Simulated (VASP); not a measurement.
Set up this calculation in VASP 6.6.1, as the native input.

| Quantity | Value |
| --- | --- |
| Task | single point |
| Functional | PBE |
| Potentials or basis | VASP PAW PBE potentials, release 64 (Ta_sv_GW, Se_GW) |
| Cutoff | 500 eV |
| k mesh | 4 × 4 × 4 |
| Occupations | gaussian, width 0.02 eV |
| Spin | no spin polarisation |
| Further INCAR settings | ALGO = Fast; EDIFF = 1e-06 |

The structure of TaSe2 lies in POSCAR:

```
TaSe2
1.0
    1.7359040624      1.0022246777      6.7392678700
   -1.7359040624      1.0022246777      6.7392678700
    0.0000000000     -2.0044493554      6.7392678700
Ta Se
1 2
Direct
    0.9999379300      0.9999379300      0.9999379300
    0.5841710600      0.5841710600      0.5841710600
    0.7488910100      0.7488910100      0.7488910100
```

Measurements of this composition are mostly on another form, of space group No. 194.

These files were run (other wordings do the same):

INCAR

```
PREC = Accurate ; ENCUT = 500
EDIFF = 1E-6 ; ISMEAR = 0
SIGMA = 0.02 ; LREAL = F
LASPH = T ; NELM = 100
ALGO = Fast ; ISIF = 2
LWAVE = F ; LCHARG = T
GGA = PE ; LELF = T
LVHAR = T
```

KPOINTS

```
Automatic mesh
0
Gamma
  4 4 4
```

Potentials or basis: VASP PAW PBE potentials, release 64 (Ta_sv_GW, Se_GW).

Run with:

```console
$ cat potpaw_PBE.64/Ta_sv_GW/POTCAR potpaw_PBE.64/Se_GW/POTCAR > POTCAR
$ mpirun -np 1 vasp_std > vasp.out
```

It gave:

```
Pressure               : 0.9 GPa
Largest force          : 0.385 eV/Å
Band gap on the k mesh : none (metal or under the smearing width)
```

Caveat: the k mesh is coarse (spacing up to 0.53 Å⁻¹), so the values aren't converged.

Wall time 67 s on 1 thread of Intel(R) Xeon(R) 6975P-C (Granite Rapids), on a shared host, peak memory 0.39 GiB.
